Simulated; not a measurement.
## WO$_{2}$ (P4_2/mnm)

All numbers below come from DFT PBE, scalar-relativistic, plane waves, PAW.

Plane waves to 420 eV, a k mesh through Γ of 14×8×14 on the computed 6-atom cell and Gaussian smearing (0.10 eV); no spin polarisation.

The structure is relaxed at this level of theory with its symmetry kept. Whether it is the stable form of this composition wasn't checked.

The structure is tetragonal, space group P4_2/mnm (No. 136). The conventional cell has a = 4.997 Å, b = 4.997 Å, c = 2.700 Å, α = 90.00°, β = 90.00°, γ = 90.00°. W (site symmetry mmm) has 6 O at 1.98 to 2.06 Å as nearest neighbours. O (site symmetry m2m) has 3 W at 1.98 to 2.06 Å as nearest neighbours.

```
Volume per atom                                                   : 11.24 Å³
Formation energy from the elements' standard states (uncorrected) : -1.850 eV/atom
Kohn–Sham band gap                                                : none (metal)
Density of states at the Fermi level                              : 1.42 states/eV per cell
Löwdin character within 0.5 eV of the Fermi level                 : W 5d 78 %, O 2p 19 %
Bader charges (e)                                                 : W (2 in the cell) 2.27, O (4 in the cell) -1.13
```

Spin-orbit coupling is left out, which matters for the bands of heavy elements. Spin polarisation was left out, and a magnetic state may lie lower.

A ferromagnetic start lost its moments in a first run, so spin was left out; other magnetic orders weren't tried.

Run times: 3 timed runs behind this took 3.5 s to 3.1 min of wall time each, on one thread of Intel Xeon Platinum 8488C (Sapphire Rapids), where recorded. Of these: PBE single point, 3.1 min. Launch command of the longest: `dft run input.yaml --threads 1 --pin off --max-ram 2560MiB --backend cpu --events-out ev --progress --plain --runs-dir out`. Some hosts were shared with other jobs. The program was a development build.
